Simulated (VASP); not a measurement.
Runs of VASP 6.6.1 on BiBrO. Symmetry: P4/nmm, No. 129, tetragonal system. The conventional cell has a = 3.916 Å, b = 3.916 Å, c = 8.077 Å, α = 90.00°, β = 90.00°, γ = 90.00°. Bi (site symmetry 4mm) is surrounded by 4 O at 2.32 Å. Br (site symmetry 4mm) is surrounded by 4 Bi at 3.18 Å and 4 O at 3.42 Å. O (site symmetry -4m2) is surrounded by 4 Bi at 2.32 Å. 

```csv
task,level,potentials or basis,cell,k mesh,cutoff (eV),gap on the mesh (eV),pressure (GPa),largest force (eV/Å)
band structure,LDA,"VASP PAW LDA potentials, release 64 (Bi_d, Br, O)","P4/nmm, 20.64 Å³/atom",8 × 8 × 4,520,(a),-,-
band structure,PBEsol,"VASP PAW PBE potentials, release 64 (Bi_d, Br, O)","P4/nmm, 20.64 Å³/atom",8 × 8 × 4,520,(b),-,-
relaxation of cell and atoms,PBEsol,"VASP PAW PBE potentials, release 64 (Bi_d, Br, O)",relaxed,6 × 6 × 4,600,2.16,0.0,0.01
band structure,r2SCAN,"VASP PAW PBE potentials, release 64 (Bi_d, Br, O)","P4/nmm, 20.64 Å³/atom",8 × 8 × 4,520,2.55,1.8,0.16
```

Alike in all rows: no spin polarisation; smearing gaussian 0.02 eV.

**Question.** Fill in the values left out.

**Answer.** (a) 2.04; (b) 2.08.

Caveats: spin-orbit coupling is left out, which as a rule narrows the gap of such compounds by several tenths of an eV; the PAW data sets were made with another functional, which shifts forces and pressure a little (some runs).

A k mesh can miss the band edges, and the runs leave out spin-orbit coupling on Bi, Br.

Wall time of the runs with 6 atoms in the input: LDA band structure, 3 min; PBEsol band structure, 3.9 min; PBEsol cell relaxation, 6.9 min; r2SCAN band structure, 12 min. They ran on 2 MPI ranks of Intel Xeon Platinum 8488C (Sapphire Rapids). Launch command: `mpirun -np 2 vasp_std > vasp.out`. The times give a sense of scale, and aren't a controlled comparison. The hosts were shared, so the times are rough.
